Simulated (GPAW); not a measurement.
# InAs (P6_3mc) in GPAW: settings compared, part 2 of 2

GPAW 26.7.0. Earlier steps stand in the parts before.

### 4 Single point, PBE

run.py

```python
from ase.dft.bandgap import bandgap
from ase.io import write
from ase.spacegroup import crystal
from ase.units import GPa
from gpaw import GPAW, PW

# In 2b
# As 2b
atoms = crystal(['In', 'As'],
                basis=[[0.3333333333, 0.6666666667, 0.00058814],
                       [0.3333333333, 0.6666666667, 0.37491186]],
                spacegroup=186, setting=1,  # P6_3mc
                cellpar=[4.3113997, 4.3113997, 7.08878558, 90.0, 90.0, 120.0],
                primitive_cell=True)

calc = GPAW(mode=PW(450),
            xc='PBE',
            kpts={'size': (6, 6, 3), 'gamma': True},
            occupations={'name': 'fermi-dirac', 'width': 0.05},
            nbands=31,
            convergence={'density': 1e-05, 'energy': 1e-05},
            maxiter=80,
            txt='gpaw.txt')
atoms.calc = calc
energy = atoms.get_potential_energy()
forces = atoms.get_forces()
stress = atoms.get_stress()
calc.write('gs.gpw')
write('result.traj', atoms)
print(f'Energy: {energy:.6f} eV')
print('Forces (eV/A):')
print(forces.round(4))
print('Stress (GPa):', (stress / GPa).round(3))
print('Fermi level:', round(calc.get_fermi_level(), 4), 'eV')
print(f'Gap: {bandgap(calc)[0]:.4f} eV, direct: {bandgap(calc, direct=True)[0]:.4f} eV')
```

Potentials or basis: GPAW PAW data sets (gpaw-data 1.2.1), pw.

Run with:

```sh
> OMP_NUM_THREADS=1 python run.py
```

gpaw.txt:

```text
__  _  _
 | _ |_)|_||  |
 |__||  | ||/\| - 26.7.0

Input parameters:
  mode=PW(ecut=450.00000000000006),
  convergence={'density': 1e-05, 'energy': 1e-05},
  kpts=MonkhorstPack(size=(6, 6, 3), gamma=True),
  maxiter=80,
  nbands=31,
  occupations=Occupations(name='fermi-dirac', width=0.05),
  xc=XC(name='PBE')

Diagonalizing LCAO Hamiltonian
Converting LCAO to pw mode

            As

        As  In

        In

Atoms  # Å, Bohr magnetons
|   | symbol |         x |        y |        z |    initial magnetic moments |
|---|--------|-----------|----------|----------|-----------------------------|
| 0 |     In | -0.000000 | 2.489188 | 0.004169 | ( 0.0000,  0.0000,  0.0000) |
| 1 |     In |  2.155700 | 1.244594 | 3.548562 | ( 0.0000,  0.0000,  0.0000) |
| 2 |     As | -0.000000 | 2.489188 | 2.657670 | ( 0.0000,  0.0000,  0.0000) |
| 3 |     As |  2.155700 | 1.244594 | 6.202063 | ( 0.0000,  0.0000,  0.0000) |

Unit cell  # Å
| periodic |         x |        y |        z |  lengths |     angles |
|----------|-----------|----------|----------|----------|------------|
|      yes |  4.311400 | 0.000000 | 0.000000 | 4.311400 |  90.000000 |
|      yes | -2.155700 | 3.733782 | 0.000000 | 4.311400 |  90.000000 |
|      yes |  0.000000 | 0.000000 | 7.088786 | 7.088786 | 120.000000 |

Number of symmetries: 6
Symmetry operations  # r_c * U_cc + t_c -> r_c
|   | kind |            matrix            |
|---|------|------------------------------|
| 0 |  σ   |  1, 1, 0,  0,-1, 0,  0, 0, 1 |
| 1 |  E   |  1, 0, 0,  0, 1, 0,  0, 0, 1 |
| 2 |  C3  |  0, 1, 0, -1,-1, 0,  0, 0, 1 |
| 3 |  σ   |  0,-1, 0, -1, 0, 0,  0, 0, 1 |
| 4 |  σ   | -1, 0, 0,  1, 1, 0,  0, 0, 1 |
| 5 |  C3  | -1,-1, 0,  1, 0, 0,  0, 0, 1 |

BZ-sampling:
  Number of BZ points: 108
  Number of IBZ points: 17

  Monkhorst-Pack size: [6, 6, 3]
  Monkhorst-Pack shift: [0.08333333333333333, 0.08333333333333333, 0.0]

K-points  # in reciprocal-cell coordinates
|     |                                coordinates |     weight |
|-----|--------------------------------------------|------------|
|   0 | (  0.00000000,   0.00000000,   0.00000000) | 0.00925926 |
|   1 | (  0.00000000,   0.00000000,   0.33333333) | 0.01851852 |
|   2 | (  0.16666667,   0.00000000,  -0.33333333) | 0.05555556 |
|   3 | (  0.16666667,   0.00000000,   0.00000000) | 0.05555556 |
|   4 | (  0.16666667,   0.00000000,   0.33333333) | 0.05555556 |
|   5 | (  0.33333333,  -0.16666667,   0.00000000) | 0.05555556 |
|   6 | (  0.33333333,  -0.16666667,   0.33333333) | 0.11111111 |
|   7 | (  0.33333333,   0.00000000,  -0.33333333) | 0.05555556 |
|   8 | (  0.33333333,   0.00000000,   0.00000000) | 0.05555556 |
|   9 | (  0.33333333,   0.00000000,   0.33333333) | 0.05555556 |
| ... |                                            |            |
|  16 | (  0.50000000,   0.50000000,   0.33333333) | 0.05555556 |

Plane wave coefficients: 2539
Cutoff: 450.00000000000006 eV

Spin-components: 1 (collinear spins)
Bands:           31
Projectors:      22
[... 57 lines left out ...]
    |    p |        |      22.016 |    1.058 |
    |    d |        |       0.000 |    1.058 |

    Using partial waves for As as LCAO basis

Reference energy: -442956.786521  # eV

eigensolver:
  PPCG
  Converge bands: occupied
  niter=2

density mixing:
  MSR1-Mixer
  Pratt-step length: 0.05
  Maximum mixing coefficient: 0.75
  Old densities: 10
  SVD Regularization: 0.005
  Good broyden scale: 1.0
  Trust region scale: 1.0
  Backstep threshold: 4.0
  History deletion threshold: 6.0
  Fourier metric: weight=20.0, sigma=0.015

occupation numbers:
  Fermi-Dirac:
    width: 0.0500  # eV

poisson solver:
  ecut: 3600.0000000000005  # eV

xc functional:
  name: PBE with 2 nearest neighbor stencil

convergence criteria:
- Maximum integral of absolute [dens]ity change: 1e-05 electrons / valence electron
- Maximum [total energy] change in last 3 cyles: 1e-05 eV / valence electron
- Maximum integral of absolute [eigenst]ate change: 4e-08 eV^2 / valence electron
maximum number of iterations: 80

SCF iterations
|iter     | |      energy | eigst |  dens |
|---------|-|-------------|-------|-------|
|iter:   1| |  -16.153232 | -0.52 |       |
|iter:   2| |  -16.063765 | -2.43 | -1.17 |
|iter:   3| |  -15.723608 | -1.91 | -1.21 |
|iter:   4| |  -15.724977 | -3.35 | -1.80 |
|iter:   5| |  -15.725086 | -4.07 | -2.33 |
|iter:   6| |  -15.725158c| -5.37 | -3.10 |
|iter:   7| |  -15.725167c| -6.33 | -3.56 |
|iter:   8| |  -15.725166c| -7.29 | -4.18 |
|iter:   9| |  -15.725166c| -8.47c| -4.80 |
|iter:  10| |  -15.725166c| -8.94c| -5.42c|

Converged in 10 steps
Energy contributions relative to reference atoms: (reference = -442956.786521)

Energy contributions:
  Kinetic:          48.393789
  Coulomb:         -45.010886
  Zero:              0.419246
  External:          0.000000
  Xc:              -19.526440
  Entropy:          -0.001749
  Spinorbit:         0.000000
  ----------------------------
  Free energy:     -15.726041
  Extrapolated:    -15.725166

dipole moment: (0.000005, -0.000015, -20.102372)  # |e|*Ang

Fermi level: 4.589
Eigenvalues  # (at kpt = [0.000, 0.000, 0.000])
| band index |      eig [eV] | occ [0-2] |
|------------|---------------|-----------|
|          0 |        -9.825 |     2.000 |
|        ... |               |           |
|         11 |        -5.759 |     2.000 |
|         12 |        -1.089 |     2.000 |
|         13 |         3.563 |     2.000 |
|         14 |         3.563 |     2.000 |
|         15 |         4.234 |     1.998 |
|         16 |         4.481 |     1.793 |
[... 8 lines left out ...]
|         25 |        11.746 |     0.000 |
|         26 |        12.119 |     0.000 |
|        ... |               |           |
|         30 |        13.974 |     0.000 |

No gap
No difference between direct/indirect transitions

Forces  # eV/Ang
|        x |       y |        z |
|----------|---------|----------|
|  0.00000 | 0.00000 |  0.01568 |  # In   0
| -0.00000 | 0.00000 |  0.01564 |  # In   1
|  0.00000 | 0.00000 | -0.01571 |  # As   2
| -0.00000 | 0.00000 | -0.01557 |  # As   3

Stress tensor  # eV/Ang^3
|         x |         y |         z |
|-----------|-----------|-----------|
| -0.005218 |  0.000000 |  0.000000 |
|  0.000000 | -0.005218 |  0.000000 |
|  0.000000 |  0.000000 | -0.004883 |

# Writing to gs.gpw (mode='')
```

Results:

```yaml
Free_energy: -15.7260 eV
Pressure: 0.8 GPa
Largest_force: 0.016 eV/Å
Band_gap_on_the_k_mesh: none (metal or under the smearing width)
```

Forces on the atoms (eV/Å):
```
In   0.000  0.000  0.016
In   0.000  0.000  0.016
As   0.000  0.000 -0.016
As   0.000  0.000 -0.016
```

Levels at points of the mesh, in eV from the Fermi level:
```csv
k point,band 14,band 15,band 16,band 17,band 18,band 19,band 20,band 21,band 22,band 23
"(0.00, 0.00, 0.00)",-1.03,-1.03,-0.36,-0.11,-0.01,-0.01,0.66,3.71,3.71,4.00
"(0.50, 0.50, 0.00)",-5.01,-3.39,-2.27,-1.91,-1.01,1.61,2.01,3.60,4.60,5.27
```

Caveat: the cutoff is short for stress and forces, so pressures can be off by a GPa or more; this crystal is a semiconductor, whose small gap the functional closes, so the metal is an error of the method.

### 5 For comparison

An earlier run on the cell as given: functional PBE; potentials or basis GPAW PAW data sets (gpaw-data 1.2.1); cutoff 600 eV; basis pw; k mesh 7 × 7 × 4; occupations fermi-dirac, width 0.05 eV; no spin polarisation.

* Pressure: 1.7 GPa
* Largest force: 0.009 eV/Å
* Band gap on the k mesh: none (metal or under the smearing width)

### 6 The runs side by side

| level | potentials or basis | k mesh | cutoff (eV) | maxiter | eigensolver | gap on the mesh (eV) | pressure (GPa) | largest force (eV/Å) |
| --- | --- | --- | --- | --- | --- | --- | --- | --- |
| BLYP | PAW data sets generated in the run's folder for this functional, pw | 6 × 6 × 3 | 450 | 80 | davidson niter=2 | none | 3.7 | 0.03 |
| PBE | GPAW PAW data sets (gpaw-data 1.2.1), pw | 6 × 6 × 3 | 450 | 80 | - | none | 0.8 | 0.02 |
| PBE | GPAW PAW data sets (gpaw-data 1.2.1), pw | 7 × 7 × 4 | 600 | 150 | - | none | 1.7 | 0.01 |

Alike in all rows: task single point; no spin polarisation; cell as given; smearing fermi-dirac 0.05 eV.

Caveats: this crystal is a semiconductor, whose small gap the functional closes, so the metal is an error of the method; the cutoff is short for stress and forces, so pressures can be off by a GPa or more (some runs).

Absolute energies hang on the potentials; compare differences alone.
